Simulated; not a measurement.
# GdHO2 (P2_1/m): the equilibrium volume

Aim: the volume at which the pressure of GdHO2 (P2_1/m) vanishes.

Program: an electronic-structure code. Level of theory: DFT PBE, scalar-relativistic, plane waves, PAW. These are calculated values, not measurements.

2 further runs of the same task are left out: 2 set aside as unsound or not needed. Runs told in other sessions of the task aren't counted.

## (1) The structure to begin with

Symmetry: P2_1/m, No. 11, monoclinic system. The conventional cell has a = 4.359 Å, b = 3.721 Å, c = 6.102 Å, α = 90.00°, β = 108.77°, γ = 90.00°. Gd (site symmetry m) is surrounded by 7 O at 2.31 to 2.50 Å. Around H (site symmetry m) lie 1 O at 0.97 Å. O (site symmetry m) has 4 Gd at 2.31 to 2.35 Å in its first shell of neighbours. O (site symmetry m) has 1 H at 0.97 Å in its first shell of neighbours.

As a file:

```
Gd H O
1.0
     4.35942    0.00000    0.00000
     0.00000    3.72131    0.00000
    -1.96310    0.00000    5.77756
Gd H O
2 2 4
Cartesian
  1.0785 2.7910 1.1002
  1.3178 0.9303 4.6774
  3.1475 2.7910 3.3402
  -0.7511 0.9303 2.4374
  3.2398 2.7910 0.2779
  -0.8435 0.9303 5.4996
  2.1833 2.7910 3.2447
  0.2130 0.9303 2.5328
```

Starting moments: Gd 7.00 μB.

## (2) The first run (PBE, 4×6×4 mesh)

input.yaml reads:

```yaml
crystal:
  lattice:
    - [4.35941504, 0.0, 0.0]
    - [0.0, 3.72130734, 0.0]
    - [-1.96309675, 0.0, 5.77756255]
  atoms:
    - { symbol: Gd, position: [0.3331462, 0.75, 0.19042036], spin: 7.0 }
    - { symbol: Gd, position: [0.6668538, 0.25, 0.80957964], spin: 7.0 }
    - { symbol: H, position: [0.98233113, 0.75, 0.57812956] }
    - { symbol: H, position: [0.01766887, 0.25, 0.42187044] }
    - { symbol: O, position: [0.76483481, 0.75, 0.04810269] }
    - { symbol: O, position: [0.23516519, 0.25, 0.95189731] }
    - { symbol: O, position: [0.75373005, 0.75, 0.56161168] }
    - { symbol: O, position: [0.24626995, 0.25, 0.43838832] }
basis:
  ecutwfc: 420
kpoints:
  mp_grid: { grid: [4, 6, 4] }
hamiltonian:
  xc: pbe
scf:
  occupations: { method: gaussian, width: 0.1 }
  lower_state_search: "off"
output:
  forces: true
  stress: true
  eigenvalues: true
  populations: true
  hubbard: { sites: [{ species: Gd, l: f }] }
magnetization:
  spin_polarized: true
```

Launch:

```sh
$ dft run input.yaml --threads 8 --pin off --max-ram 14336MiB --backend cpu --events-out ev --progress --plain --runs-dir out
```

Further steps of the session: Relaxing cell and atoms.

What does the calculation give? Wanted: volume; pressure; conventional cell; gap on the mesh; spin moments in spheres.

As calculated:

| quantity | value |
| --- | --- |
| volume | 11.856 Å³/atom |
| pressure | 0.00 GPa |
| conventional cell | a = 4.370 Å, b = 3.741 Å, c = 6.125 Å, α = 90.00°, β = 108.70°, γ = 90.00° |
| gap on the mesh | 3.09 eV |
| spin moments in spheres | Gd 6.81 μB |

Over the 2 runs shown the cell moved from 11.72 to 11.86 Å³/atom, a change of +1.2 %, where the pressure is zero within 0.01 GPa. No U or exact exchange acts on the open f shell of Gd, so the gap holds for this level alone and is likely too small. Spin–orbit coupling is left out, though the cell holds Gd; it splits the 4f levels.

Wall time of the runs with 8 atoms in the input: PBE single point, 7.5 s; PBE cell relaxation, 60 s. They ran on 8 threads of Arm Neoverse V1. This isn't a like-for-like benchmark. The hosts were shared with other jobs. The program was a development build.
